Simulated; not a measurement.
# Cd2TeSe: single points about a listed cell

Aim: see how energy, forces, stress and gap of Cd2TeSe answer to further strains and shifts, distortions that keep the symmetry, other functionals. Nothing is relaxed unless a step says so.

Computed with an electronic-structure code (DFT PBE, scalar-relativistic, plane waves, PAW, unless a step's input says otherwise).

### 1 The system as given

The structure is trigonal, space group P3m1 (No. 156). The conventional cell has a = 4.491 Å, b = 4.491 Å, c = 7.341 Å, α = 90.00°, β = 90.00°, γ = 120.00°. Cd (site symmetry 3m) has 1 Se at 2.66 Å and 3 Te at 2.80 Å as nearest neighbours. Cd (site symmetry 3m) has 3 Se at 2.71 Å and 1 Te at 2.84 Å as nearest neighbours. Te (site symmetry 3m) has 4 Cd at 2.80 to 2.84 Å as nearest neighbours. Se (site symmetry 3m) has 4 Cd at 2.66 to 2.71 Å as nearest neighbours.

As a file:

```
Cd Te Se
1.0
     4.49127    0.00000    0.00000
    -2.24564    3.88955    0.00000
     0.00000    0.00000    7.34133
Cd Te Se
2 1 1
Direct
  0.66667 0.33333 0.48370
  0.00000 0.00000 0.01511
  0.00000 0.00000 0.62789
  0.66667 0.33333 0.12131
```

The structure comes from the Materials Project (structure only).

### 2 A distortion that keeps the symmetry

Against the listed cell: strain xx, yy, zz, yz, xz, xy = -0.3, -0.3, -3.3, +0.0, +0.0, +0.0 %; atoms moved by 0.06 Å root mean square, at most 0.10 Å.

The input, input.yaml:

```yaml
crystal:
  lattice:
    - [4.4768534911, 0.0, 0.0]
    - [-2.2384267456, 3.8770688523, 0.0]
    - [0.0, 0.0, 7.0975241117]
  atoms:
    - { symbol: Cd, position: [0.66666667, 0.33333333, 0.4818603389] }
    - { symbol: Cd, position: [0.0, 0.0, 0.011580122] }
    - { symbol: Te, position: [0.0, 0.0, 0.6196844943] }
    - { symbol: Se, position: [0.66666667, 0.33333333, 0.1348760448] }
basis:
  ecutwfc: 420
kpoints:
  mp_grid: { grid: [9, 9, 6] }
hamiltonian:
  xc: pbe
scf:
  occupations: { method: gaussian, width: 0.05 }
output:
  forces: true
  stress: true
  eigenvalues: true
```

What it wrote (excerpt; [...] marks lines left out):

```text
Warning: RAYON_NUM_THREADS=1 ignored (pool sized by the plan → 1); use --threads N
[...]
Pseudopotentials: kind: paw
Pseudopotential: Cd, paw, valence charge 20, recommended cutoff 420 eV (normal), Cd.paw
Pseudopotential: Te, paw, valence charge 16, recommended cutoff 420 eV (normal), Te.paw
Pseudopotential: Se, paw, valence charge 16, recommended cutoff 420 eV (normal), Se.paw
Functional definition: PBE
[...]
Crystal: 4 atoms, lattice volume = 123.192 Å³
Basis set: ecut = 420 eV, 2429 PW (Γ), exchange–correlation on 60×60×96 points (8 copies of the dense FFT grid, shifted against one another)
Bands: 44, of which v1, the nominal top of the filled ones, is band 36 counted from 1 (35 counted from 0)
Symmetry: 6 space group operations
Space group: P3m1 (ITA 156), of the structure as read, at distance tolerance 5.0e-5 Å
k-points: 62 of 486 (time reversal used)
[...]
SCF iter   1: F=—  HF=-28959.852181 eV  |F-HF|=—  |Δ(HF+E_count)|=         —  Δρ=1.17e-3  dr2=3.58e-3  ethr=1.77e-3  ⟨swp⟩=7.4  Hψ=10954  notcnv=0  defer=35
[...]
SCF iter   7: F=-28959.852462 eV  HF=-28959.852462 eV  |F-HF|=2.54e-8  |Δ(HF+E_count)|=   3.19e-7  Δρ=4.96e-6  dr2=4.34e-8  ethr=1.39e-10  ⟨swp⟩=9.3  Hψ=11886  notcnv=0
[...]
SCF converged after 7 iterations
Free energy (F): -28959.852462 eV
[...]
E sigma→0 (E₀):  -28959.852462 eV
Fermi energy:    7.933770 eV
[...]
--- Forces (eV/Å), atoms counted from 1 ---
  atom   1  Cd    -0.00000000    -0.00000000     0.97101598
  atom   2  Cd     0.00000000     0.00000000     0.21607832
  atom   3  Te     0.00000000     0.00000000     0.32330167
  atom   4  Se    -0.00000000    -0.00000000    -1.51044698
[...]
--- Stress (GPa, compression-positive) ---
        2.092342      -0.000000      -0.000000
        0.000000       2.092342      -0.000000
       -0.000000      -0.000000       7.060124
  P = ⅓ Tr σ = 3.7483 GPa (37.483 kbar)
--- Band table (eV; the first three rows and the last of 62) ---
[...]
```

It took 6.7 s on 1 thread of an x86-64 CPU, shared host; peak memory 0.58 GiB.

### 3 A distortion of lower symmetry

Against the listed cell: strain xx, yy, zz, yz, xz, xy = -3.4, -3.4, +2.6, -2.7, +0.0, +0.0 %; atoms moved by 0.10 Å root mean square, at most 0.16 Å.

The input, input.yaml:

```yaml
crystal:
  lattice:
    - [4.3404985196, 0.0, 0.0]
    - [-2.1702492599, 3.7581651767, -0.1052513399]
    - [0.0, -0.1986563809, 7.5346268802]
  atoms:
    - { symbol: Cd, position: [0.6703746469, 0.3407492838, 0.4738614209] }
    - { symbol: Cd, position: [0.0054406429, 0.0108812857, 0.0034149656] }
    - { symbol: Te, position: [-0.0009401844, -0.0018803687, 0.6299448188] }
    - { symbol: Se, position: [0.6584582346, 0.3169164591, 0.1407797947] }
basis:
  ecutwfc: 420
kpoints:
  mp_grid: { grid: [9, 9, 6] }
hamiltonian:
  xc: pbe
scf:
  occupations: { method: gaussian, width: 0.05 }
output:
  forces: true
  stress: true
  eigenvalues: true
```

What it wrote (excerpt; [...] marks lines left out):

```text
Warning: RAYON_NUM_THREADS=1 ignored (pool sized by the plan → 1); use --threads N
[...]
[... 5 set-up lines as earlier in the session ...]
[...]
Crystal: 4 atoms, lattice volume = 122.816 Å³
Basis set: ecut = 420 eV, 2433 PW (Γ), exchange–correlation on 60×60×108 points (8 copies of the dense FFT grid, shifted against one another)
Bands: 44, of which v1, the nominal top of the filled ones, is band 36 counted from 1 (35 counted from 0)
Symmetry: 2 space group operations
Space group: Cm (ITA 8), of the structure as read, at distance tolerance 5.0e-5 Å
k-points: 140 of 486 (time reversal used)
[...]
SCF iter   1: F=—  HF=-28959.801621 eV  |F-HF|=—  |Δ(HF+E_count)|=         —  Δρ=1.21e-3  dr2=4.10e-3  ethr=1.77e-3  ⟨swp⟩=7.2  Hψ=24523  notcnv=0  defer=79
[...]
SCF iter   7: F=-28959.801755 eV  HF=-28959.801755 eV  |F-HF|=6.73e-8  |Δ(HF+E_count)|=   2.85e-7  Δρ=5.08e-6  dr2=4.78e-8  ethr=1.39e-10  ⟨swp⟩=9.8  Hψ=26756  notcnv=0
[...]
SCF converged after 7 iterations
Free energy (F): -28959.801755 eV
[...]
E sigma→0 (E₀):  -28959.801730 eV
Entropy (-TS):   -0.000051 eV (-0.013 meV/atom)
Fermi energy:    8.121873 eV
[...]
--- Forces (eV/Å), atoms counted from 1 ---
  atom   1  Cd     0.00000000    -0.53759068     0.60248745
  atom   2  Cd     0.00000000    -0.39727836     0.13103211
  atom   3  Te    -0.00000000     0.53639704     0.31888349
  atom   4  Se    -0.00000000     0.39848416    -1.05241154
[...]
--- Stress (GPa, compression-positive) ---
        3.402035      -0.000000      -0.000000
       -0.000000       3.843381       1.715239
       -0.000000       1.715239       3.554842
  P = ⅓ Tr σ = 3.6001 GPa (36.001 kbar)
--- Band table (eV; the first three rows and the last of 140) ---
[...]
```

Run time: 15 s. Hardware: 1 thread of an x86-64 CPU, shared host; peak memory 0.8 GiB.

### 4 Another functional, on a distorted cell: PBEsol

What differs from the listed cell: strain xx, yy, zz, yz, xz, xy = +4.1, +4.1, +4.1, +0.0, +0.0, +0.0 %.

The input, input.yaml:

```yaml
crystal:
  lattice:
    - [4.6760413364, 0.0, 0.0]
    - [-2.3380206683, 4.0495705865, 0.0]
    - [0.0, 0.0, 7.6433519726]
  atoms:
    - { symbol: Cd, position: [0.66666667, 0.33333333, 0.48369859] }
    - { symbol: Cd, position: [0.0, 0.0, 0.01510741] }
    - { symbol: Te, position: [0.0, 0.0, 0.62788681] }
    - { symbol: Se, position: [0.66666667, 0.33333333, 0.12130819] }
basis:
  ecutwfc: 420
kpoints:
  mp_grid: { grid: [9, 9, 6] }
hamiltonian:
  xc: pbesol
scf:
  occupations: { method: gaussian, width: 0.05 }
output:
  forces: true
  stress: true
  eigenvalues: true
```

What it wrote (excerpt; [...] marks lines left out):

```text
Warning: RAYON_NUM_THREADS=1 ignored (pool sized by the plan → 1); use --threads N
[...]
[... 4 set-up lines as earlier in the session ...]
Functional definition: PBEsol
[...]
Crystal: 4 atoms, lattice volume = 144.734 Å³
Basis set: ecut = 420 eV, 2803 PW (Γ), exchange–correlation on 64×64×108 points (8 copies of the dense FFT grid, shifted against one another)
Bands: 44, of which v1, the nominal top of the filled ones, is band 36 counted from 1 (35 counted from 0)
[... 1 set-up line as earlier in the session ...]
Space group: P3m1 (ITA 156), of the structure as read, at distance tolerance 5.3e-5 Å
k-points: 62 of 486 (time reversal used)
[...]
SCF iter   1: F=—  HF=-28695.323320 eV  |F-HF|=—  |Δ(HF+E_count)|=         —  Δρ=3.85e-3  dr2=2.90e-2  ethr=1.77e-3  ⟨swp⟩=7.0  Hψ=10667  notcnv=0  defer=17
[...]
SCF iter   8: F=-28695.314907 eV  HF=-28695.314907 eV  |F-HF|=6.21e-8  |Δ(HF+E_count)|=   3.39e-7  Δρ=2.98e-6  dr2=2.22e-8  ethr=1.39e-10  ⟨swp⟩=9.8  Hψ=11124  notcnv=0
[...]
SCF converged after 8 iterations
Free energy (F): -28695.314907 eV
[...]
E sigma→0 (E₀):  -28695.314803 eV
Entropy (-TS):   -0.000208 eV (-0.052 meV/atom)
Fermi energy:    5.551649 eV
[...]
--- Forces (eV/Å), atoms counted from 1 ---
  atom   1  Cd     0.00000000    -0.00000000     0.04748992
  atom   2  Cd    -0.00000000     0.00000000    -0.04174024
  atom   3  Te    -0.00000000     0.00000000    -0.12959266
  atom   4  Se     0.00000000    -0.00000000     0.12382748
[...]
--- Stress (GPa, compression-positive) ---
       -4.836477      -0.000000      -0.000000
        0.000000      -4.836477       0.000000
       -0.000000       0.000000      -4.921015
  P = ⅓ Tr σ = -4.8647 GPa (-48.647 kbar)
--- Band table (eV; the first three rows and the last of 62) ---
[...]
```

It took 8.6 s on 1 thread of an x86-64 CPU, shared host; peak memory 0.62 GiB.

### 5 A distortion that keeps the symmetry

What differs from the listed cell: strain xx, yy, zz, yz, xz, xy = -2.9, -2.9, -5.9, +0.0, +0.0, +0.0 %; atoms moved by 0.06 Å root mean square, at most 0.07 Å.

The input, input.yaml:

```yaml
crystal:
  lattice:
    - [4.3625506576, 0.0, 0.0]
    - [-2.1812753289, 3.7780796948, 0.0]
    - [0.0, 0.0, 6.9106872716]
  atoms:
    - { symbol: Cd, position: [0.66666667, 0.33333333, 0.4909970789] }
    - { symbol: Cd, position: [0.0, 0.0, 0.0238502593] }
    - { symbol: Te, position: [0.0, 0.0, 0.6177663821] }
    - { symbol: Se, position: [0.66666667, 0.33333333, 0.1153872797] }
basis:
  ecutwfc: 420
kpoints:
  mp_grid: { grid: [9, 9, 6] }
hamiltonian:
  xc: pbe
scf:
  occupations: { method: gaussian, width: 0.05 }
output:
  forces: true
  stress: true
  eigenvalues: true
  populations: true
```

What it wrote (excerpt; [...] marks lines left out):

```text
Warning: RAYON_NUM_THREADS=1 ignored (pool sized by the plan → 1); use --threads N
[...]
[... 5 set-up lines as earlier in the session ...]
[...]
Crystal: 4 atoms, lattice volume = 113.902 Å³
Basis set: ecut = 420 eV, 2249 PW (Γ), exchange–correlation on 60×60×96 points (8 copies of the dense FFT grid, shifted against one another)
Bands: 44, of which v1, the nominal top of the filled ones, is band 36 counted from 1 (35 counted from 0)
[... 1 set-up line as earlier in the session ...]
Space group: P3m1 (ITA 156), of the structure as read, at distance tolerance 4.8e-5 Å
k-points: 62 of 486 (time reversal used)
[...]
SCF iter   7: F=-28959.629238 eV  HF=-28959.629238 eV  |F-HF|=6.73e-8  |Δ(HF+E_count)|=   1.86e-7  Δρ=5.87e-6  dr2=4.71e-8  ethr=1.39e-10  ⟨swp⟩=10.4  Hψ=12780  notcnv=0
[...]
SCF converged after 7 iterations
Free energy (F): -28959.629238 eV
[...]
E sigma→0 (E₀):  -28959.629238 eV
Fermi energy:    9.132149 eV
[...]
--- Forces (eV/Å), atoms counted from 1 ---
  atom   1  Cd     0.00000000     0.00000000    -0.33766977
  atom   2  Cd     0.00000000     0.00000000    -0.25723634
  atom   3  Te     0.00000000    -0.00000000     0.62224076
  atom   4  Se     0.00000000    -0.00000000    -0.02736017
[...]
--- Stress (GPa, compression-positive) ---
        8.518412      -0.000000       0.000000
       -0.000000       8.518412      -0.000000
        0.000000      -0.000000       7.332167
  P = ⅓ Tr σ = 8.1230 GPa (81.230 kbar)
--- Band table (eV; the first three rows and the last of 62) ---
[...]
--- Löwdin populations: 4 sites ---
  site symbol       q [e]
     0     Cd     18.7988
     1     Cd     18.7714
     2     Te     16.9581
     3     Se     17.0410
  spilling = 0.005983 (of n_electrons = 72.000000)
```

It took 8.4 s on 1 thread of an x86-64 CPU, shared host; peak memory 0.56 GiB.

Per atom:

```
atom  Löwdin electrons
 Cd1             18.80
 Cd2             18.77
 Te3             16.96
 Se4             17.04
```

The Löwdin counts miss 0.43 of the 72 electrons, which the atomic orbitals do not span, so they are no charges.

### 6 Another functional, on a distorted cell: LDA

Against the listed cell: strain xx, yy, zz, yz, xz, xy = -1.8, -1.8, -1.8, +0.0, +0.0, +0.0 %.

The input, input.yaml:

```yaml
crystal:
  lattice:
    - [4.4107869025, 0.0, 0.0]
    - [-2.2053934513, 3.8198535083, 0.0]
    - [0.0, 0.0, 7.2097730423]
  atoms:
    - { symbol: Cd, position: [0.66666667, 0.33333333, 0.48369859] }
    - { symbol: Cd, position: [0.0, 0.0, 0.01510741] }
    - { symbol: Te, position: [0.0, 0.0, 0.62788681] }
    - { symbol: Se, position: [0.66666667, 0.33333333, 0.12130819] }
basis:
  ecutwfc: 420
kpoints:
  mp_grid: { grid: [9, 9, 6] }
hamiltonian:
  xc: lda
scf:
  occupations: { method: gaussian, width: 0.05 }
output:
  forces: true
  stress: true
  eigenvalues: true
```

What it wrote (excerpt; [...] marks lines left out):

```text
Warning: RAYON_NUM_THREADS=1 ignored (pool sized by the plan → 1); use --threads N
[...]
[... 4 set-up lines as earlier in the session ...]
Functional definition: SPW92
[...]
Crystal: 4 atoms, lattice volume = 121.474 Å³
Basis set: ecut = 420 eV, 2347 PW (Γ)
Bands: 44, of which v1, the nominal top of the filled ones, is band 36 counted from 1 (35 counted from 0)
[... 2 set-up lines as earlier in the session ...]
k-points: 62 of 486 (time reversal used)
[...]
SCF iter   1: F=—  HF=-28447.972430 eV  |F-HF|=—  |Δ(HF+E_count)|=         —  Δρ=6.80e-3  dr2=4.18e-2  ethr=1.77e-3  ⟨swp⟩=7.2  Hψ=10808  notcnv=0  defer=33
[...]
SCF iter   7: F=-28447.958506 eV  HF=-28447.958506 eV  |F-HF|=4.53e-8  |Δ(HF+E_count)|=   8.94e-8  Δρ=9.87e-6  dr2=9.76e-8  ethr=1.39e-10  ⟨swp⟩=7.9  Hψ=12472  notcnv=0
[...]
SCF converged after 7 iterations
Free energy (F): -28447.958506 eV
[...]
E sigma→0 (E₀):  -28447.958444 eV
Entropy (-TS):   -0.000124 eV (-0.031 meV/atom)
Fermi energy:    7.727063 eV
[...]
--- Forces (eV/Å), atoms counted from 1 ---
  atom   1  Cd     0.00000000    -0.00000000     0.00410153
  atom   2  Cd     0.00000000     0.00000000    -0.00654632
  atom   3  Te     0.00000000     0.00000000    -0.00763641
  atom   4  Se     0.00000000    -0.00000000     0.01001151
[...]
--- Stress (GPa, compression-positive) ---
       -0.718556       0.000000      -0.000000
        0.000000      -0.718556      -0.000000
       -0.000000      -0.000000      -0.623937
  P = ⅓ Tr σ = -0.6870 GPa (-6.870 kbar)
--- Band table (eV; the first three rows and the last of 62) ---
[...]
```

Wall time 7 s (1 thread of an x86-64 CPU, shared host); peak memory 0.56 GiB.

### 7 A change within the space group

What differs from the listed cell: strain xx, yy, zz, yz, xz, xy = -2.2, -2.2, +0.8, +0.0, +0.0, +0.0 %; atoms moved by 0.25 Å root mean square, at most 0.41 Å.

The input, input.yaml:

```yaml
crystal:
  lattice:
    - [4.3905761854, 0.0, 0.0]
    - [-2.1952880927, 3.8023505138, 0.0]
    - [0.0, 0.0, 7.3969769489]
  atoms:
    - { symbol: Cd, position: [0.66666667, 0.33333333, 0.4773067844] }
    - { symbol: Cd, position: [0.0, 0.0, 0.0012611122] }
    - { symbol: Te, position: [0.0, 0.0, 0.6838385641] }
    - { symbol: Se, position: [0.66666667, 0.33333333, 0.0855945392] }
basis:
  ecutwfc: 420
kpoints:
  mp_grid: { grid: [9, 9, 6] }
hamiltonian:
  xc: pbe
scf:
  occupations: { method: gaussian, width: 0.05 }
output:
  forces: true
  stress: true
  eigenvalues: true
```

What it wrote (excerpt; [...] marks lines left out):

```text
Warning: RAYON_NUM_THREADS=1 ignored (pool sized by the plan → 1); use --threads N
[...]
[... 5 set-up lines as earlier in the session ...]
[...]
Crystal: 4 atoms, lattice volume = 123.489 Å³
Basis set: ecut = 420 eV, 2419 PW (Γ), exchange–correlation on 60×60×100 points (8 copies of the dense FFT grid, shifted against one another)
Bands: 44, of which v1, the nominal top of the filled ones, is band 36 counted from 1 (35 counted from 0)
[... 2 set-up lines as earlier in the session ...]
k-points: 62 of 486 (time reversal used)
[...]
SCF iter   1: F=—  HF=-28958.482064 eV  |F-HF|=—  |Δ(HF+E_count)|=         —  Δρ=9.73e-4  dr2=2.64e-3  ethr=1.77e-3  ⟨swp⟩=7.0  Hψ=11515  notcnv=0  defer=39
[...]
SCF iter   7: F=-28958.482707 eV  HF=-28958.482707 eV  |F-HF|=1.61e-8  |Δ(HF+E_count)|=   2.61e-7  Δρ=3.09e-6  dr2=1.73e-8  ethr=1.39e-10  ⟨swp⟩=9.0  Hψ=10885  notcnv=0
[...]
SCF converged after 7 iterations
Free energy (F): -28958.482707 eV
[...]
E sigma→0 (E₀):  -28958.482650 eV
Entropy (-TS):   -0.000113 eV (-0.028 meV/atom)
Fermi energy:    8.037216 eV
[...]
--- Forces (eV/Å), atoms counted from 1 ---
  atom   1  Cd     0.00000000    -0.00000000     0.16094733
  atom   2  Cd     0.00000000     0.00000000     4.62445419
  atom   3  Te    -0.00000000     0.00000000    -6.80511388
  atom   4  Se     0.00000000    -0.00000000     2.01970455
[...]
--- Stress (GPa, compression-positive) ---
        2.833054       0.000000       0.000000
        0.000000       2.833054      -0.000000
        0.000000      -0.000000      13.482407
  P = ⅓ Tr σ = 6.3828 GPa (63.828 kbar)
--- Band table (eV; the first three rows and the last of 62) ---
[...]
```

Wall time 7 s (1 thread of an x86-64 CPU, shared host); peak memory 0.58 GiB.

### 8 All points side by side

| step | case | energy (meV/atom) | pressure (GPa) | largest force (eV/Å) | gap on the mesh (eV) |
| --- | --- | --- | --- | --- | --- |
| 2 | a distortion that keeps the symmetry | +0.0 | 3.7 | 1.51 | 0.37 |
| 3 | a distortion of lower symmetry | +12.7 | 3.6 | 1.13 | 0.10 |
| 4 | another functional, on a distorted cell: PBEsol | n/a | -4.9 | 0.13 | 0.00 |
| 5 | a distortion that keeps the symmetry | +55.8 | 8.1 | 0.62 | 0.44 |
| 6 | another functional, on a distorted cell: LDA | n/a | -0.7 | 0.01 | 0.06 |
| 7 | a change within the space group | +342.5 | 6.4 | 6.81 | 0.07 |

Energies are counted from step 2, with the smearing taken to zero. Other atoms or functionals have another zero of energy (n/a). A gap of 0.00 means none on the mesh at this level.

In words: Among the distorted cells of the listed formula and level the largest force, 6.81 eV/Å, acts on Te3 in step 7. Among the distorted cells of the listed formula and level the gap runs from 0.07 eV to 0.44 eV. These runs have no spin-orbit coupling; with Te it would split and shift bands.

These are semilocal Kohn-Sham gaps, which aren't the measured quantity. Such gaps usually fall short of the measured ones; spin-orbit coupling, left out here, narrows gaps with Te, so the two errors partly cancel.
